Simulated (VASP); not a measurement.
Here is a VASP 6.6.1 calculation.

File INCAR:

```
SYSTEM = GaAs
PREC     = Accurate       ! precision mode
ENCUT    = 520            ! plane-wave cutoff, eV
EDIFF    = 1E-6           ! SCF threshold, eV
ISMEAR   = 0              ! smearing method
SIGMA    = 0.011          ! smearing width, eV
LREAL    = .False.        ! projectors in reciprocal space
LASPH    = .True.         ! aspherical terms in the spheres
NELM     = 60             ! most SCF steps
ALGO     = Fast           ! electronic algorithm
ISIF     = 2              ! what is computed and relaxed
LWAVE    = .False.        ! write WAVECAR
LCHARG   = .False.        ! write CHGCAR
GGA      = PE             ! functional
NBANDS   = 26             ! bands
```

File KPOINTS:

```
Automatic mesh
0
Gamma
  8 8 4
  0 0 0
```

Contents of POSCAR:

```
GaAs
1.0
    3.9935904432      0.0000000000      0.0000000000
   -1.9967952216      3.4585507761      0.0000000000
    0.0000000000      0.0000000000      6.5861091900
As Ga
2 2
Direct
    0.6666666667      0.3333333333      0.8740159000
    0.3333333333      0.6666666667      0.3740159000
    0.6666666667      0.3333333333      0.4999841000
    0.3333333333      0.6666666667      0.9999841000
```

Potentials or basis: VASP PAW PBE potentials, release 64 (As, Ga_d).

Run with:

```sh
$ cat potpaw_PBE.64/As/POTCAR potpaw_PBE.64/Ga_d/POTCAR > POTCAR
$ mpirun -np 1 vasp_std > vasp.out
```

Q: Estimate the pressure.

A: 2.9 GPa.

Q: Estimate the largest force.

A: 0.015 eV/Å.

Forces on the atoms (eV/Å):
```
As   0.000  0.000 -0.015
As   0.000  0.000 -0.015
Ga   0.000  0.000  0.015
Ga   0.000  0.000  0.015
```

Run time: the PBE single point behind this (4 atoms in its input) took 67 s on one MPI rank of Intel Xeon Platinum 8488C (Sapphire Rapids). The host was shared, so the time is rough.
